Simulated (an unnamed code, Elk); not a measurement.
# ZrO2: computed DOS

```yaml
crystal:
  lattice:
    - [3.59610, 0.00000, 0.00000]
    - [0.00000, 3.59610, 0.00000]
    - [0.00000, 0.00000, 5.17700]
  atoms:
    - { symbol: Zr, position: [0.00000, 0.00000, 0.00000] }
    - { symbol: Zr, position: [0.50000, 0.50000, 0.50000] }
    - { symbol: O, position: [0.00000, 0.50000, 0.20300] }
    - { symbol: O, position: [0.00000, 0.50000, 0.70300] }
    - { symbol: O, position: [0.50000, 0.00000, 0.29700] }
    - { symbol: O, position: [0.50000, 0.00000, 0.79700] }
```

The geometry is COD entry 2300612, unchecked; take it as a test cell.

All numbers below come from Elk 11.2.3 with local patches, DFT, PBE, all-electron APW+lo, Dirac cores, scalar-relativistic bands.

The runs use a Γ-centred 6×6×4 k mesh, Fermi–Dirac smearing of 0.0136 eV, R·Kmax = 7.5 on the mean sphere radius, lmax = 10, no spin polarisation; the unnamed code's LAPW agrees with Elk's plain run of this crystal within 0.15 eV in the gap (where the two part, Elk's levels and gaps are left out).

Task: Which of the resolved shells contributes most in the top eV of the valence band?

Result: O p, with 66 % of all states there; Zr d follows with 4 %.

Task: Where is the centre of the filled Zr d states between -15 eV and the top of the filled states?

Result: -2.72 eV from the valence-band top.

Task: Tabulate the density of states.

Result: States per eV and cell, averaged over 0.6 eV, from -5.6 to 6.9 eV, with energies (bin centres) from the valence-band top; empty bins are left out. The partial columns, the largest 3 alone, are parts inside the muffin-tin spheres by angular momentum, or the part between the spheres (interstitial), summed over atoms of an element.
```csv
E (eV),total,O p,interstitial,Zr d
-5.4,0.02,0.01,0.01,0.00
-4.9,0.95,0.40,0.45,0.07
-4.3,5.44,2.39,2.35,0.56
-3.7,5.43,2.57,2.17,0.55
-3.1,4.51,2.29,1.72,0.33
-2.5,4.20,2.24,1.54,0.24
-2.0,3.62,2.05,1.21,0.23
-1.4,5.82,3.48,1.80,0.35
-0.8,6.39,4.06,1.82,0.34
-0.2,4.97,3.36,1.35,0.15
0.3,0.16,0.11,0.04,0.00
3.8,0.01,0.00,0.00,0.01
4.4,2.26,0.14,0.77,1.32
5.0,8.91,0.82,2.86,5.08
5.5,2.65,0.32,0.81,1.48
6.1,0.27,0.01,0.06,0.17
6.7,4.16,0.23,1.08,2.54
```

Wall time of the runs with 6 atoms in the input: unnamed code, 33 s on 2 threads of Intel Xeon 6975P-C (Granite Rapids). The hosts were shared, so the times are rough. The unnamed code was a development build.
